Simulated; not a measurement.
The system is Pa.

```
Pa
1.0
    -1.96250    1.96250    1.61900
     1.96250   -1.96250    1.61900
     1.96250    1.96250   -1.61900
Pa
1
Direct
  0.00000 0.00000 0.00000
```

* Program: an electronic-structure code
* Task: relaxation of cell and atoms
* Functional: B3LYP
* Potentials or basis: built-in PAW
* Cutoff: 420 eV (not typed: the program's choice for these potentials)
* k mesh: 7 × 7 × 7
* Occupations: fermi-dirac, width 0.15 eV
* Spin: no spin polarisation

At the start: volume 24.94 Å³/atom.

**Question.** Where does the relaxation end?

**Answer.** It ends after 6 steps and the volume is 26.35 Å³/atom (+5.7 %); space group I4/mmm (No. 139, to 0.05 Å).

Step by step:
| step | energy change (eV) | largest force (eV/Å) | volume (Å³) |
| --- | --- | --- | --- |
| 1 | 0.0000 | 0.0000 | 24.94 |
| 2 | -0.0328 | 0.0000 | 27.33 |
| 3 | -0.0430 | 0.0000 | 26.47 |
| 4 | -0.0432 | 0.0000 | 26.35 |
| 5 | -0.0432 | 0.0000 | 26.35 |
| 6 | -0.0437 | 0.0000 | 26.35 |

Final structure:
```cif
data_structure
_symmetry_space_group_name_H-M 'P 1'
_symmetry_Int_Tables_number 1
_cell_length_a 3.2886
_cell_length_b 3.2886
_cell_length_c 3.2886
_cell_angle_alpha 103.524
_cell_angle_beta 103.524
_cell_angle_gamma 122.162
_cell_volume 26.35
loop_
_atom_site_label
_atom_site_type_symbol
_atom_site_fract_x
_atom_site_fract_y
_atom_site_fract_z
_atom_site_occupancy
Pa1 Pa 0.00000 0.00000 0.00000 1
```

Caveat: the magnetic or orbital state may not be the lowest; the plane-wave basis is chosen anew once the cell has moved, so the energies of steps on either side of that aren't comparable; the PAW data sets come from PBE, with cores solved anew for the run's functional, which leaves a small shift of forces and pressure.

Run time: a run of the B3LYP cell relaxation behind this took 2.5 min (wall time) on 2 threads of Arm Neoverse V1, with a peak memory of 1.1 GiB. Launch command: `dft run input.yaml --threads 2 --pin off --max-ram 5120MiB --backend cpu --events-out ev --progress --plain --runs-dir out`. The host was shared with other jobs. The program was a development build.
